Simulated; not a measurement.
Method: DFT PBE, scalar-relativistic, plane waves, PAW. Settings: cutoff 420 eV, Γ-centred meshes spaced at most about 0.3 Å⁻¹, and about 0.25 Å⁻¹ or finer for metals (2π included), Gaussian smearing. No spin polarisation.

All energies are static (0 K, no zero-point motion).

Question: Order these relaxed structures of ZrAu2 by energy, lowest first, with the energy over the lowest of them.
A. Space group P4/mmm (No. 123), tetragonal, a = 4.828 Å, c = 3.092 Å. Around Zr lie 8 Au at 2.87 Å and 2 Zr at 3.09 Å; Au is surrounded by 4 Zr at 2.87 Å, 2 Au at 3.09 Å and 4 Au at 3.41 Å.
B. Space group Fd-3m (No. 227), cubic, a = 7.777 Å. Zr has 12 Au at 3.22 Å and 4 Zr at 3.37 Å; Au has 6 Au at 2.75 Å and 6 Zr at 3.22 Å.

Answer: B (0 meV/atom), A (33 meV/atom). Forms: B cubic Laves (C15) type, Fd-3m; A P4/mmm. Counting all near atoms (those within 1.25 times the shortest distance at each site; a plus sign parts nearer from farther groups): B has Zr 16, Au 6+6; A has Zr 10, Au 6+4. Both come from invented guesses. The lowest form computed isn't among them: it has space group I4/mmm (No. 139), 19.1 Å³/atom, is reached from a Materials Project cell and lies 0.46 eV/atom below the best shown.

Spin–orbit coupling, which can matter for Au, is left out. Cells relaxed within their symmetry can be saddle points. Some types were kept out of the candidates beforehand, so the set may lack a known form.
